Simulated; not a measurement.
Relax this structure to zero stress and force, keeping its symmetry:

```cif
data_structure
_symmetry_space_group_name_H-M 'P 1'
_symmetry_Int_Tables_number 1
_cell_length_a 6.9088
_cell_length_b 6.9088
_cell_length_c 6.9088
_cell_angle_alpha 33.565
_cell_angle_beta 33.565
_cell_angle_gamma 33.565
_cell_volume 89.79
loop_
_atom_site_label
_atom_site_type_symbol
_atom_site_fract_x
_atom_site_fract_y
_atom_site_fract_z
_atom_site_occupancy
P1 P 0.00000 0.00000 0.00000 1
As1 As 0.50000 0.50000 0.50000 1
Rh1 Rh 0.37209 0.37209 0.37209 1
Rh2 Rh 0.87832 0.87832 0.87832 1
Rh3 Rh 0.12168 0.12168 0.12168 1
Rh4 Rh 0.62791 0.62791 0.62791 1
```

The calculation used DFT PBE+D3(BJ), scalar-relativistic, plane waves, PAW.

Plane waves to 420 eV, a k mesh through Γ of 12×12×12 on the computed 6-atom cell and Gaussian smearing (0.10 eV); no spin polarisation.

Task: What does it relax to?

Result: The volume drops by 0.45 Å³/atom to 14.51 Å³/atom, and the energy falls by 9.4 meV/atom. Final structure:
```xyz
6
Lattice="1.9746 1.1400 6.4471 -1.9746 1.1400 6.4471 0.0000 -2.2800 6.4471" Properties=species:S:1:pos:R:3 pbc="T T T"
P     0.0000    0.0000    0.0000
As    0.0000    0.0000    9.6706
Rh    0.0000    0.0000    7.1981
Rh    0.0000    0.0000   16.9859
Rh    0.0000    0.0000    2.3554
Rh    0.0000    0.0000   12.1431
```

Course of the relaxation (steps run on the plane waves of an earlier cell, and the basis is chosen afresh near the end, so energy and pressure can step there; trial steps that raised the energy were taken back; energies are free energies):

```csv
step,E − E_final (meV/atom),largest force component (eV/Å),P (GPa),V (Å³/atom)
1,9.4,0.006,-6.46,14.96
2,0.2,0.054,1.44,14.42
3,-0.2,0.005,-0.10,14.52
4,-0.2,0.001,0.00,14.51
5,0.0,0.001,0.00,14.51
```

Cost: 1 run of about 4.3 core-minutes, on Arm Neoverse V1 (shared hosts).